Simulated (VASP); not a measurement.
# BaF2 (Fm-3m) in VASP: single point with HSE06

Aim: the single point of BaF2 with HSE06.

Program: VASP 6.6.1. These are calculated values, not measurements. Logs are shortened: lines on timing, memory, paths and dates and some standing lists are left out, and cuts for length are marked.

### 1 The cell of the first run

The structure is cubic, space group Fm-3m (No. 225). Conventional cell: a = 6.200 Å, b = 6.200 Å, c = 6.200 Å, α = 90.00°, β = 90.00°, γ = 90.00°. Ba (site symmetry m-3m) has 8 F at 2.68 Å within 3.5 Å. F (site symmetry -43m) has 4 Ba at 2.68 Å and 6 F at 3.10 Å within 3.5 Å.

### 2 Single point, HSE06

POSCAR reads:

```
BaF2
1.0
    0.0000000000      3.1000500000      3.1000500000
    3.1000500000      0.0000000000      3.1000500000
    3.1000500000      3.1000500000      0.0000000000
Ba F
1 2
Direct
    0.0000000000      0.0000000000      0.0000000000
    0.2500000000      0.2500000000      0.2500000000
    0.7500000000      0.7500000000      0.7500000000
```

INCAR.step1 reads:

```
PREC = Accurate
ENCUT = 520
EDIFF = 1E-5
ISMEAR = 0
SIGMA = 0.01
LREAL = F
LASPH = T
NELM = 100
ALGO = Normal
ISIF = 2
LWAVE = T
LCHARG = F
GGA = PE
NBANDS = 19
LUSENCCL = F
```

INCAR.step2 reads:

```
PREC = Accurate
ENCUT = 520
EDIFF = 1E-6
ISMEAR = 0
SIGMA = 0.01
LREAL = F
LASPH = T
NELM = 100
ALGO = Normal
ISIF = 2
LWAVE = F
LCHARG = F
GGA = PE
LHFCALC = T
HFSCREEN = 0.2079
PRECFOCK = Normal
ISTART = 1
NBANDS = 19
LUSENCCL = F
```

KPOINTS reads:

```
Automatic mesh
0
Gamma
  5 5 5
```

Potentials or basis: VASP PAW PBE potentials, release 64 (Ba_sv, F).

Run with:

```bash
> cat potpaw_PBE.64/Ba_sv/POTCAR potpaw_PBE.64/F/POTCAR > POTCAR
> cp INCAR.step1 INCAR
> mpirun -np 1 vasp_std > vasp.out
> cp INCAR.step2 INCAR
> mpirun -np 1 vasp_std > vasp.out
```

OUTCAR:

```text
PREC = Accurate
   ENCUT = 520
   EDIFF = 1E-6
   ISMEAR = 0
   LREAL = F
   LASPH = T
   NELM = 100
   ISIF = 2
   GGA = PE
   LHFCALC = T
   HFSCREEN = 0.2079
   PRECFOCK = Normal
   ISTART = 1

 ion  position               nearest neighbor table
   1  0.000  0.000  0.000-   3 2.68   3 2.68   2 2.68   3 2.68   2 2.68   2 2.68   3 2.68   2 2.68

   2  0.250  0.250  0.250-   1 2.68   1 2.68   1 2.68   1 2.68
   3  0.750  0.750  0.750-   1 2.68   1 2.68   1 2.68   1 2.68

  LATTYP: Found a face centered cubic cell.
 ALAT       =     6.2001000000

  Lattice vectors:

 A1 = (   0.0000000000,   3.1000500000,   3.1000500000)
 A2 = (   3.1000500000,   0.0000000000,   3.1000500000)
 A3 = (   3.1000500000,   3.1000500000,   0.0000000000)

Analysis of symmetry for initial positions (statically):
=====================================================================
 Subroutine PRICEL returns:
 Original cell was already a primitive cell.

 Routine SETGRP: Setting up the symmetry group for a
 face centered cubic supercell.

 Subroutine GETGRP returns: Found 48 space group operations
 (whereof 48 operations were pure point group operations)
 out of a pool of 48 trial point group operations.

The static configuration has the point symmetry O_h .

Analysis of symmetry for dynamics (positions and initial velocities):
=====================================================================
 Subroutine PRICEL returns:
 Original cell was already a primitive cell.

 Routine SETGRP: Setting up the symmetry group for a
 face centered cubic supercell.

 Subroutine GETGRP returns: Found 48 space group operations
 (whereof 48 operations were pure point group operations)
 out of a pool of 48 trial point group operations.

The dynamic configuration has the point symmetry O_h .

 Subroutine INISYM returns: Found 48 space group operations
 (whereof 48 operations are pure point group operations),
 and found     1 'primitive' translations

----------------------------------------------------------------------------------------

                                     Primitive cell

  volume of cell :      59.5849

  direct lattice vectors                    reciprocal lattice vectors
     0.000000000  3.100050000  3.100050000    -0.161287721  0.161287721  0.161287721
     3.100050000  0.000000000  3.100050000     0.161287721 -0.161287721  0.161287721
     3.100050000  3.100050000  0.000000000     0.161287721  0.161287721 -0.161287721

  length of vectors
     4.384132754  4.384132754  4.384132754     0.279358528  0.279358528  0.279358528

  position of ions in fractional coordinates (direct lattice)
     0.000000000  0.000000000  0.000000000
     0.250000000  0.250000000  0.250000000
     0.750000000  0.750000000  0.750000000

  ion indices of the primitive-cell ions
   primitive index   ion index
                 1           1
                 2           2
                 3           3

----------------------------------------------------------------------------------------

 KPOINTS: Automatic mesh

Automatic generation of k-mesh.
 Grid dimensions read from file:
 generate k-points for:    5    5    5

 Generating k-lattice:

  Cartesian coordinates                     Fractional coordinates (reciprocal lattice)
    -0.032257544  0.032257544  0.032257544     0.200000000  0.000000000  0.000000000
     0.032257544 -0.032257544  0.032257544     0.000000000  0.200000000  0.000000000
     0.032257544  0.032257544 -0.032257544     0.000000000  0.000000000  0.200000000

  Length of vectors
     0.055871706  0.055871706  0.055871706

  Shift w.r.t. Gamma in fractional coordinates (k-lattice)
     0.000000000  0.000000000  0.000000000

 Subroutine IBZKPT returns following result:
 ===========================================

 Found     10 irreducible k-points:

 Following reciprocal coordinates:
            Coordinates               Weight
  0.000000  0.000000  0.000000      1.000000
  0.200000  0.000000  0.000000      8.000000
  0.400000  0.000000  0.000000      8.000000
  0.200000  0.200000  0.000000      6.000000
  0.400000  0.200000  0.000000     24.000000
 -0.400000  0.200000  0.000000     24.000000
 -0.200000  0.200000  0.000000     12.000000
  0.400000  0.400000  0.000000      6.000000
 -0.400000  0.400000  0.000000     12.000000
 -0.400000  0.400000  0.200000     24.000000
   k-points           NKPTS =     10   k-points in BZ     NKDIM =    125   number of bands    NBANDS=     19
   number of dos      NEDOS =    301   number of ions     NIONS =      3
   total plane-waves  NPLWV =  46656
   dimension x,y,z NGX =    36 NGY =   36 NGZ =   36
   dimension x,y,z NGXF=    72 NGYF=   72 NGZF=   72
   ions per type =               1   2
   NGX,Y,Z   is equivalent  to a cutoff of  13.65, 13.65, 13.65 a.u.
   NGXF,Y,Z  is equivalent  to a cutoff of  27.30, 27.30, 27.30 a.u.
 SYSTEM =  unknown system
   PREC   = accura    normal or accurate (medium, high low for compatibility)
   ISTART =      1    job   : 0-new  1-cont  2-samecut
   ICHARG =      0    charge: 1-file 2-atom 10-const
   ISPIN  =      1    spin polarized calculation?
   LNONCOLLINEAR =      F non collinear calculations
   LSORBIT =      F    spin-orbit coupling
   LASPH  =      T    aspherical Exc in radial PAW
   ENCUT  =  520.0 eV  38.22 Ry    6.18 a.u.   8.15  8.15  8.15*2*pi/ulx,y,z
   NELM   =    100;   NELMIN=  2; NELMDL=  0     # of ELM steps
   EDIFF  = 0.1E-05   stopping-criterion for ELM
   LREAL  =      F    real-space projection
   EDIFFG = 0.1E-04   stopping-criterion for IOM
   NSW    =      0    number of steps for IOM
   IBRION =     -1    ionic relax: 0-MD 1-quasi-New 2-CG
   NFREE  =      0    steps in history (QN), initial steepest desc. (CG)
   ISIF   =      2    stress and relaxation
   ISYM   =      3    0-nonsym 1-usesym 2-fastsym
   POTIM  = 0.5000    time-step for ionic-motion
   TEBEG  =    0.0;   TEEND  =   0.0 temperature during run
   PSTRESS=    0.0 pullay stress
   NELECT =      24.0000    total number of electrons
   NUPDOWN=      -1.0000    fix difference up-down
   EMIN   =  10.00;   EMAX   =-10.00  energy-range for DOS
   EFERMI =   0.00;   METHOD = LEGACY
   ISMEAR =     0;   SIGMA  =   0.01  broadening in eV -4-tet -1-fermi 0-gaus
   EFERMI_NEDOS =   21; number of points for ismear=-14 and -15
   IALGO  =     38    algorithm
   IMIX   =      1    mixing-type and parameters
     AMIX     =   0.40;   BMIX     =  1.00
     AMIX_MAG =   1.60;   BMIX_MAG =  1.00
  volume/ion in A,a.u.               =      19.86       134.03
  Fermi-wavevector in a.u.,A,eV,Ry     =   1.209019  2.284715 19.888011  1.461728
  Thomas-Fermi vector in A             =   2.344609
   LORBIT       =      0    0 simple, 1 ext, 2 COOP (PROOUT), +10 PAW based schemes
   GGA     = PE    functional components
   LHFCALC =     T    Hartree Fock is set to
   PRECFOCK=normal    Normal, Fast or Accurate (Low or Medium for compatibility)
   ENCUT4O =  -1.0   cutoff for four orbital integrals eV
   NKREDX  =     1    reduce k-point grid by
   NKREDY  =     1    reduce k-point grid by
   NKREDZ  =     1    reduce k-point grid by
   AEXX    =    0.2500 exact exchange contribution
   HFSCREEN=    0.2079 screening length (either q_TF or 0.3 A-1)
   HFSCREENC=   0.2079 screening length for correlation (either q_TF or 0.3 A-1)
   ENCUTFOCK=  -1.0 apply spherical cutoff to Coloumb kernel
   IVDW    =     0    specifies the selected vdW correction
   LEPSILON=     F    determine dielectric tensor
   LRPA    =     F    only Hartree local field effects (RPA)
 non-spin polarized calculation
 Gauss-broadening in eV      SIGMA  =   0.01
  energy-cutoff  :      520.00
  volume of cell :       59.58
 maximum number of plane-waves:      1639
 NGX is ok and might be reduce to    36
  NGX = 28; NGY = 28; NGZ = 28

 number of electron      24.0000002 magnetization

 Free energy of the ion-electron system (eV)
  ---------------------------------------------------
  ext. energy  EPLUGINS =         0.00000000
  ---------------------------------------------------
  free energy    TOTEN  =       -20.37616945 eV

  energy without entropy =      -20.37616945  energy(sigma->0) =      -20.37616945

 E-fermi :  -3.5767     XC(G=0):  -7.1845

 val. band max:       -3.6251422389   @ k =  -0.2000   0.2000   0.0000
 cond. band min:       5.0645588996   @ k =   0.0000   0.0000   0.0000
 fundamental gap:      8.6897011385
 Fermi energy:        -3.5766598431

 k-point     1 :       0.0000    0.0000    0.0000
  band No.  band energies     occupation
      1     -27.6922      2.00000
      2     -24.1560      2.00000
      3     -24.0020      2.00000
      4     -11.3844      2.00000
      5     -11.3844      2.00000
      6     -11.3844      2.00000
[... 11 lines left out ...]
     18      10.0287      0.00000
     19      13.8912      0.00000

 k-point     2 :       0.2000    0.0000    0.0000
  band No.  band energies     occupation
      1     -27.5991      2.00000
      2     -24.1980      2.00000
      3     -24.1058      2.00000
      4     -11.4599      2.00000
      5     -11.4524      2.00000
      6     -11.4524      2.00000
[... 11 lines left out ...]
     18      10.0643      0.00000
     19      12.5463      0.00000

 k-point     3 :       0.4000    0.0000    0.0000
  band No.  band energies     occupation
      1     -27.4330      2.00000
      2     -24.3616      2.00000
      3     -24.1960      2.00000
      4     -11.5584      2.00000
      5     -11.5566      2.00000
      6     -11.5566      2.00000
[... 11 lines left out ...]
     18      10.1786      0.00000
     19      12.2121      0.00000

 k-point     4 :       0.2000    0.2000    0.0000
  band No.  band energies     occupation
      1     -27.5673      2.00000
      2     -24.2002      2.00000
      3     -24.1530      2.00000
      4     -11.5540      2.00000
      5     -11.5540      2.00000
      6     -11.3248      2.00000
[... 99 lines left out ...]
     18      10.5190      0.00000
     19      13.7081      0.00000

 k-point     9 :      -0.4000    0.4000    0.0000
  band No.  band energies     occupation
      1     -27.2994      2.00000
      2     -24.4393      2.00000
      3     -24.3140      2.00000
      4     -11.7947      2.00000
      5     -11.7895      2.00000
      6     -11.3089      2.00000
[... 11 lines left out ...]
     18      12.6728      0.00000
     19      12.9052      0.00000

 k-point    10 :      -0.4000    0.4000    0.2000
  band No.  band energies     occupation
      1     -27.3234      2.00000
      2     -24.3830      2.00000
      3     -24.3366      2.00000
      4     -11.8138      2.00000
      5     -11.6131      2.00000
      6     -11.4372      2.00000
[... 11 lines left out ...]
     18      11.8632      0.00000
     19      13.2476      0.00000

------------------------ aborting loop because EDIFF is reached ----------------------------------------

  FORCE on cell =-STRESS in cart. coord.  units (eV):
  Direction    XX          YY          ZZ          XY          YZ          ZX
  --------------------------------------------------------------------------------------
  -------------------------------------------------------------------------------------
  Total        0.4519187      0.4519187      0.4519187      0.0000000     -0.0000000      0.0000000
  in kB       12.1516362     12.1516362     12.1516362      0.0000000     -0.0000000      0.0000000
  external PRESSURE =      12.1516362 kB  Pullay stress =       0.0000000 kB

 VOLUME and BASIS-vectors are now :
 -----------------------------------------------------------------------------
  energy-cutoff  :      520.00
  volume of cell :       59.58
      direct lattice vectors                 reciprocal lattice vectors
     0.000000000  3.100050000  3.100050000    -0.161287721  0.161287721  0.161287721
     3.100050000  0.000000000  3.100050000     0.161287721 -0.161287721  0.161287721
     3.100050000  3.100050000  0.000000000     0.161287721  0.161287721 -0.161287721

 POSITION                                       TOTAL-FORCE (eV/Angst)
 -----------------------------------------------------------------------------------
      0.00000      0.00000      0.00000        -0.000000      0.000000      0.000000
      1.55002      1.55002      1.55002        -0.000000     -0.000000      0.000000
      4.65008      4.65008      4.65008         0.000000      0.000000     -0.000000
 -----------------------------------------------------------------------------------
    total drift:                                0.000000      0.000000     -0.000000

  FREE ENERGIE OF THE ION-ELECTRON SYSTEM (eV)
  ---------------------------------------------------
  free  energy   TOTEN  =       -20.3761694492 eV

  energy  without entropy=      -20.3761694492  energy(sigma->0) =      -20.37616945
```

Wall time 3.6 min (1 × NVIDIA H100 80GB with 1 thread of AMD EPYC 7R13 (Zen 3), shared host); peak memory 1.2 GiB.

What came out:

```
Free energy            : -20.3762 eV
Pressure               : 1.2 GPa
Band gap on the k mesh : 8.69 eV (least direct gap 8.78 eV)
```

Levels at points of the mesh, in eV from the valence-band top:
```tsv
k point	band 9	band 10	band 11	band 12	band 13	band 14	band 15	band 16
(0.00, 0.00, 0.00)	-1.57	-0.09	-0.09	-0.09	8.69	11.30	11.30	13.65
```

Caveat: the PAW data sets were made with another functional, which shifts forces and pressure a little; spin-orbit coupling is left out, which moves the levels of the heavy elements; an odd mesh through Γ misses points on the zone boundary, where band edges can lie.
